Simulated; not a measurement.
# CdAu (P1): convergence with n extra bands

Aim: find how far n extra bands must go before the results for CdAu settle, at r2SCAN. This setting moves, with any that are tied to it; all else stays.

Everything below comes from runs of the program. Logs are shortened: lines on timing, memory, paths and dates and some standing lists are left out, and cuts for length are marked.

## 1. The cell of the first run

The typed cell holds 2 atoms: a = 3.320 Å, b = 3.320 Å, c = 3.320 Å, α = 90.00°, β = 90.00°, γ = 90.00°.

The cell isn't the ideal one: atoms moved at random, drawn with an rms of 0.05 Å.

## 2. With n extra bands 1

Contents of input.yaml:

```yaml
crystal:
  lattice:
    - [3.32, 0.0, 0.0]
    - [0.0, 3.32, 0.0]
    - [0.0, 0.0, 3.32]
  atoms:
    - { symbol: Au, position: [0.015396, -0.003457, 0.000793] }
    - { symbol: Cd, position: [0.516291, 0.515007, 0.499575] }
hamiltonian:
  xc: r2scan
  pseudopotentials: { kind: paw, level: accurate }
kpoints:
  mp_grid: { grid: [6, 6, 6] }
scf:
  occupations: { method: fermi_dirac, width: 0.05 }
  n_extra_bands: 1
output:
  forces: true
  stress: true
  eigenvalues: true
```

Potentials or basis: built-in PAW earlier set.

On the command line:

```sh
dft run input.yaml --threads 2 --pin off --max-ram 5632MiB --backend cpu --events-out ev --progress --plain --runs-dir out
```

The program printed:

```text
Warning: RAYON_NUM_THREADS=2 ignored (pool sized by the plan → 2); use --threads N
Au: no accurate dataset and no `high` cutoffs over those recommended for this run, though `hamiltonian.pseudopotentials.level` is `accurate`: for each of these the run reads a file's first dataset; to run at a higher cutoff, type a higher `basis.ecutwfc`
scf.n_extra_bands = 1 over 20 filled bands (N_el = 39.0): the run solves 21 bands
Engine: dft, aarch64-unknown-linux-gnu
Pseudopotentials: kind: paw, level: accurate
Pseudopotential: Au, paw, valence charge 19, recommended cutoff 930 eV (meta_gga), Au.paw
Pseudopotential: Cd, paw, valence charge 20, recommended cutoff 620 eV (high), Cd.paw
Functional definition: r2SCAN
  parameter k0 = 0.174
  parameter k1 = 0.065
  parameter a1 = 4.9479
  exchange = r2scan_x(k0 = k0, k1 = k1, a1 = a1)
  correlation = r2scan_c
Crystal: 2 atoms, lattice volume = 36.594 Å³
Basis set: ecut = 930 eV, 2373 PW (Γ), exchange–correlation on 144×144×144 points (64 copies of the dense FFT grid, shifted against one another)
Bands: 21, of which v1, the nominal top of the filled ones, is band 20 counted from 1 (19 counted from 0)
Symmetry: 1 space group operations
Space group: P1 (ITA 1), of the structure as read, at distance tolerance 3.3e-5 Å
k-points: 112 of 216 (time reversal used)
Non-local potential: Au, projectors of the file, l = 0: 3, l = 1: 3, l = 2: 2, l = 3: 2
Non-local potential: Cd, projectors of the file, l = 0: 3, l = 1: 3, l = 2: 2, l = 3: 2
PAW form: soft (Blöchl's): semilocal exchange-correlation on the pseudo side does not see the compensation charge
PAW frozen core: Au, regenerated for the run's functional (the file was generated under x = pbe(κ = 0.804, μ = 0.2195149727645171), c = pbe(β = 0.06672455060314922))
PAW frozen core: Cd, regenerated for the run's functional (the file was generated under x = pbe(κ = 0.804, μ = 0.2195149727645171), c = pbe(β = 0.06672455060314922))
PAW one-centre angular grid: Au, 590 points (default); XC on 255 of its mesh's 1761 points in the sphere
PAW one-centre angular grid: Cd, 590 points (default); XC on 160 Gauss nodes
Initial density: superposition of atomic densities (chi_scale 0.1, normalization cell, long waves kept (reshape's long-wave potential 0.00 eV rms))
Initial wavefunctions: pseudopotential atomic-orbital guess
Functional: x = r2scan, c = r2scan; τ floored in thin density (d = 2e-4 eV/Å³)
SCF iter   1: F=—  HF=-21465.726887 eV  |F-HF|=—  |Δ(HF+E_count)|=         —  Δρ=1.45e-1  dr2=1.11e1  dr2_τ=1.61e0  ethr=3.10e-3  ⟨swp⟩=3.1  Hψ=8141  notcnv=0
preconditioner: auto → Kerker (q_TF=auto, 2.757 Å⁻¹)  [metal: Δε(μ)=0.088 eV  Ē_g=10.459 eV  σ=0.050 eV  W_gap=0.39  n_scr=18 (ndim 8)  ℏωp=29.4 eV  f_vac=0.000  D(μ)=1.40/eV (n_scr^D=6)]
SCF iter   2: F=—  HF=-21463.094743 eV  |F-HF|=—  |Δ(HF+E_count)|=    2.63e0  Δρ=4.14e-2  dr2=1.06e0  dr2_τ=7.98e-1  ethr=3.10e-3  ⟨swp⟩=2.9  Hψ=5179  notcnv=0
SCF iter   3: F=—  HF=-21462.906820 eV  |F-HF|=—  |Δ(HF+E_count)|=   1.88e-1  Δρ=1.70e-2  dr2=1.39e-1  dr2_τ=1.29e-2  ethr=2.73e-3  ⟨swp⟩=2.0  Hψ=3430  notcnv=0
SCF iter   4: F=—  HF=-21462.878630 eV  |F-HF|=—  |Δ(HF+E_count)|=   2.82e-2  Δρ=4.95e-3  dr2=5.95e-3  dr2_τ=5.43e-3  ethr=3.56e-4  ⟨swp⟩=2.2  Hψ=4841  notcnv=0
SCF iter   5: F=—  HF=-21462.879355 eV  |F-HF|=—  |Δ(HF+E_count)|=   7.25e-4  Δρ=1.68e-3  dr2=8.90e-4  dr2_τ=1.41e-4  ethr=1.52e-5  ⟨swp⟩=2.3  Hψ=4102  notcnv=0
SCF iter   6: F=—  HF=-21462.879803 eV  |F-HF|=—  |Δ(HF+E_count)|=   4.48e-4  Δρ=4.67e-4  dr2=9.97e-5  dr2_τ=1.04e-5  ethr=2.28e-6  ⟨swp⟩=2.0  Hψ=3561  notcnv=0
SCF iter   7: F=—  HF=-21462.879874 eV  |F-HF|=—  |Δ(HF+E_count)|=   7.09e-5  Δρ=1.48e-4  dr2=5.49e-6  dr2_τ=5.14e-7  ethr=2.56e-7  ⟨swp⟩=2.0  Hψ=3641  notcnv=0
SCF iter   8: F=—  HF=-21462.879881 eV  |F-HF|=—  |Δ(HF+E_count)|=   7.21e-6  Δρ=3.55e-5  dr2=2.85e-7  dr2_τ=5.26e-8  ethr=1.41e-8  ⟨swp⟩=2.0  Hψ=4334  notcnv=0
SCF iter   9: F=-21462.879881 eV  HF=-21462.879881 eV  |F-HF|=1.64e-8  |Δ(HF+E_count)|=   2.89e-7  Δρ=6.69e-6  dr2=1.03e-8  dr2_τ=3.31e-9  ethr=2.56e-10  ⟨swp⟩=8.1  Hψ=13309  notcnv=0
SCF 1 converged in 9 iterations: F = -21462.879881 eV  dr2 = 1.03e-8
SCF converged after 9 iterations
Free energy (F): -21462.879881 eV
Harris-Foulkes:  -21462.879881 eV  (|F-HF|=1.64e-8)
Internal energy: -21462.870874 eV  (E = F + TS)
E sigma→0 (E₀):  -21462.875378 eV
Entropy (-TS):   -0.009007 eV (-4.504 meV/atom)
Fermi energy:    18.528328 eV
--- Per-component energies (eV) ---
  E_band       = -616.074202
  E_kinetic    = 1622.831921
  E_local      = -7613.732278  (includes V_loc(G=0)·N_el)
  E_nonlocal   = 2748.924709
  E_hartree    = 2044.817977
  E_xc         = -522.607583
  E_vxc        = -739.287672  (∫ρ·V_xc dr)
  E_paw        = -13739.387169  (= ΣΔE_a)
  E_vpaw       = -780.161096  (= ΣTr[D̂ρ^β])
  E_aug_tail   = 0.000000  (compensation charges beyond the density's cutoff)
  E_vtau       = 55.719942  (kinetic-family band-sum trace: ∫τ·v_τ [+ j·A + Jᵃ·Aᵃ] dr)
  E_ewald      = -6002.980083
  E_core_change = -0.738369  (= ΣΔE_core)
  E_smearing   = -0.009007  (= −TS)
  E_closure    = -0.000000  (closes the sum)
  Σ components = -21462.879881   (vs F -21462.879881, Δ=0.00e0)
--- Forces (eV/Å), atoms counted from 1 ---
  atom   1  Au     0.01194284     0.24156460    -0.01625246
  atom   2  Cd    -0.01194164    -0.24153969     0.01625066
  max |Σ_I F_I| component: 2.49e-5 eV/Å
--- Stress (GPa, compression-positive) ---
        3.807174       0.015702      -0.001053
        0.015702       3.613283      -0.021369
       -0.001053      -0.021369       3.806783
  P = ⅓ Tr σ = 3.7424 GPa (37.424 kbar)
--- Band table (eV; the first three rows and the last of 112) ---
  k-point 0: bands = ["-89.8295", "-87.4943", "-47.6321", "-47.6319", "-47.6319", "-40.5717", "-40.5717", "-40.5710", "8.3498", "8.3876", "8.3918", "9.1467", "9.1512", "9.1512", "13.0562", "13.0635", "14.4389", "14.4389", "14.4431", "23.4901", "23.4902"]
  k-point 1: bands = ["-89.8294", "-87.4942", "-47.6341", "-47.6318", "-47.6317", "-40.5774", "-40.5714", "-40.5707", "8.4579", "8.5284", "8.8313", "9.1183", "9.1232", "9.1876", "12.9805", "13.1879", "14.1579", "14.1583", "14.3831", "20.7793", "24.3801"]
  k-point 2: bands = ["-89.8291", "-87.4940", "-47.6383", "-47.6314", "-47.6313", "-40.5887", "-40.5708", "-40.5701", "8.6010", "8.8160", "9.0631", "9.0645", "9.2628", "10.1432", "12.8191", "13.4350", "13.6630", "13.6738", "14.2690", "17.3166", "26.6527"]
  k-point 111: bands = ["-89.8281", "-87.4933", "-47.6392", "-47.6391", "-47.6391", "-40.5908", "-40.5908", "-40.5901", "8.6709", "8.6732", "8.6732", "9.5855", "9.5856", "12.2869", "12.2922", "12.2922", "14.8906", "14.8913", "20.3997", "21.0518", "22.4402"]
```

Run time: 37 s. Hardware: 2 threads of Arm Neoverse V1, shared host; peak memory 0.6 GiB.

Results:

- Free energy: -21462.8799 eV
- Pressure: 3.7 GPa
- Largest force: 0.242 eV/Å
- Band gap on the k mesh: none (metal or under the smearing width)

## 3. With n extra bands 2

Edit input.yaml of step 2 so:

```diff
@@ -15,3 +15,3 @@
   occupations: { method: fermi_dirac, width: 0.05 }
-  n_extra_bands: 1
+  n_extra_bands: 2
 output:
```

Potentials or basis: built-in PAW earlier set.

On the command line:

```sh
dft run input.yaml --threads 2 --pin off --max-ram 5632MiB --backend cpu --events-out ev --progress --plain --runs-dir out
```

Run time: 33 s. Hardware: 2 threads of Arm Neoverse V1, shared host; peak memory 0.6 GiB.

What came out:

```
Free energy            : -21462.8799 eV
Pressure               : 3.7 GPa
Largest force          : 0.242 eV/Å
Band gap on the k mesh : none (metal or under the smearing width)
```

## 4. With n extra bands 4

Edit input.yaml of step 3 so:

```diff
@@ -15,3 +15,3 @@
   occupations: { method: fermi_dirac, width: 0.05 }
-  n_extra_bands: 2
+  n_extra_bands: 4
 output:
```

On the command line:

```sh
dft run input.yaml --threads 2 --pin off --max-ram 5632MiB --backend cpu --events-out ev --progress --plain --runs-dir out
```

It took 36 s on 2 threads of Arm Neoverse V1, shared host; peak memory 0.62 GiB.

What came out:

```yaml
Free_energy: -21462.8799 eV
Pressure: 3.7 GPa
Largest_force: 0.242 eV/Å
Band_gap_on_the_k_mesh: none (metal or under the smearing width)
```

## 5. With n extra bands 8

Edit input.yaml of step 4 so:

```diff
@@ -15,3 +15,3 @@
   occupations: { method: fermi_dirac, width: 0.05 }
-  n_extra_bands: 4
+  n_extra_bands: 8
 output:
```

On the command line:

```sh
dft run input.yaml --threads 2 --pin off --max-ram 5632MiB --backend cpu --events-out ev --progress --plain --runs-dir out
```

Run time: 40 s. Hardware: 2 threads of Arm Neoverse V1, shared host; peak memory 0.66 GiB.

It converged, with:

```
Free energy            : -21462.8799 eV
Pressure               : 3.7 GPa
Largest force          : 0.242 eV/Å
Band gap on the k mesh : none (metal or under the smearing width)
```

## 6. With n extra bands 16

Edit input.yaml of step 5 so:

```diff
@@ -15,3 +15,3 @@
   occupations: { method: fermi_dirac, width: 0.05 }
-  n_extra_bands: 8
+  n_extra_bands: 16
 output:
```

Potentials or basis: built-in PAW earlier set.

On the command line:

```sh
dft run input.yaml --threads 2 --pin off --max-ram 5632MiB --backend cpu --events-out ev --progress --plain --runs-dir out
```

Run time: 47 s. Hardware: 2 threads of Arm Neoverse V1, shared host; peak memory 0.73 GiB.

Results (log left out):

- Free energy: -21462.8799 eV
- Pressure: 3.7 GPa
- Largest force: 0.242 eV/Å
- Band gap on the k mesh: none (metal or under the smearing width)

## 7. With n extra bands 32

Edit input.yaml of step 6 so:

```diff
@@ -15,3 +15,3 @@
   occupations: { method: fermi_dirac, width: 0.05 }
-  n_extra_bands: 16
+  n_extra_bands: 32
 output:
```

On the command line:

```sh
dft run input.yaml --threads 2 --pin off --max-ram 5632MiB --backend cpu --events-out ev --progress --plain --runs-dir out
```

Wall time 63 s (2 threads of Arm Neoverse V1, shared host); peak memory 0.87 GiB.

Results (log left out):

* Free energy: -21462.8799 eV
* Pressure: 3.7 GPa
* Largest force: 0.242 eV/Å
* Band gap on the k mesh: none (metal or under the smearing width)

## 8. Summary

```csv
n extra bands,"energy less the tightest run, at zero smearing (meV/atom)",SCF cycles,CPU time (s),peak memory (GiB)
1,0.00,9,73,0.6
2,0.00,9,65,0.6
4,0.00,9,71,0.62
8,0.00,9,80,0.66
16,0.00,9,94,0.73
32,0.00,9,120,0.87
```

Against the tightest run, the energy stays within 1 meV/atom from 1 on. The tightest run that finished is the yardstick and may itself not be fully converged.

Caveats: the PAW data sets come from PBE, with cores solved anew for the run's functional, which leaves a small shift of forces and pressure.
